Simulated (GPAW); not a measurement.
Wanted: an ASE script for a GPAW 26.7.0 run.

```yaml
Task: band structure
Functional: revPBE
Potentials_or_basis: the program's PAW data sets (release 1.2.1) made for this functional
Cutoff: 600 eV
Basis: pw
k_mesh: 7 × 7 × 7
Occupations: fermi-dirac, width 0.05 eV
Spin: no spin polarisation
Maxiter: 150
Band_path: GXMGRX,MR
Band_points: 80
```

Crystal: BaHg.

```xyz
2
Lattice="4.1788 0.0000 0.0000 0.0000 4.1788 0.0000 0.0000 0.0000 4.1788" Properties=species:S:1:pos:R:3 pbc="T T T"
Hg    2.0894    2.0894    2.0894
Ba    0.0000    0.0000    0.0000
```

The cell comes from a database or a generator and needn't be the stable form of this composition.

The input as run:

run.py

```python
from ase import Atoms
from ase.dft.bandgap import bandgap
from ase.io import write
from ase.units import GPa
from gpaw import GPAW, PW

atoms = Atoms(['Hg', 'Ba'],
              cell=[[4.17876004, 0.0, 0.0],
                    [0.0, 4.17876004, 0.0],
                    [0.0, 0.0, 4.17876004]],
              scaled_positions=[[0.5, 0.5, 0.5],
                                [0.0, 0.0, 0.0]],
              pbc=True)

calc = GPAW(mode=PW(600),
            xc='revPBE',
            kpts={'size': (7, 7, 7), 'gamma': True},
            occupations={'name': 'fermi-dirac', 'width': 0.05},
            nbands=20,
            convergence={'density': 1e-05, 'energy': 1e-05},
            maxiter=150,
            txt='gpaw.txt')
atoms.calc = calc
energy = atoms.get_potential_energy()
forces = atoms.get_forces()
stress = atoms.get_stress()
calc.write('gs.gpw')
write('result.traj', atoms)
print(f'Energy: {energy:.6f} eV')
print('Forces (eV/A):')
print(forces.round(4))
print('Stress (GPa):', (stress / GPa).round(3))
print('Fermi level:', round(calc.get_fermi_level(), 4), 'eV')
print(f'Gap: {bandgap(calc)[0]:.4f} eV, direct: {bandgap(calc, direct=True)[0]:.4f} eV')

path = atoms.cell.bandpath('GXMGRX,MR', npoints=80, eps=1e-4)
bs_calc = calc.fixed_density(kpts=path, symmetry='off', nbands=35,
                             convergence={'bands': 'CBM+6.0', 'eigenstates': 1e-6}, txt='bands.txt')
bs = bs_calc.band_structure()
bs.write('bs.json')
print(f'Gap on the path: {bandgap(bs_calc)[0]:.4f} eV')
```

Potentials or basis: the program's PAW data sets (release 1.2.1) made for this functional, pw.

Run with:

```sh
$ OMP_NUM_THREADS=1 python run.py
```

Results of the run:

```json
{
  "Pressure": "1.9 GPa",
  "Band gap along the path": "none (metal or under the smearing width)"
}
```

Caveat: spin-orbit coupling is left out, which moves the levels of the heavy elements.

It took 59 s on 1 thread of Intel(R) Xeon(R) Platinum 8488C (Sapphire Rapids) (shared host), peak memory 0.35 GiB.
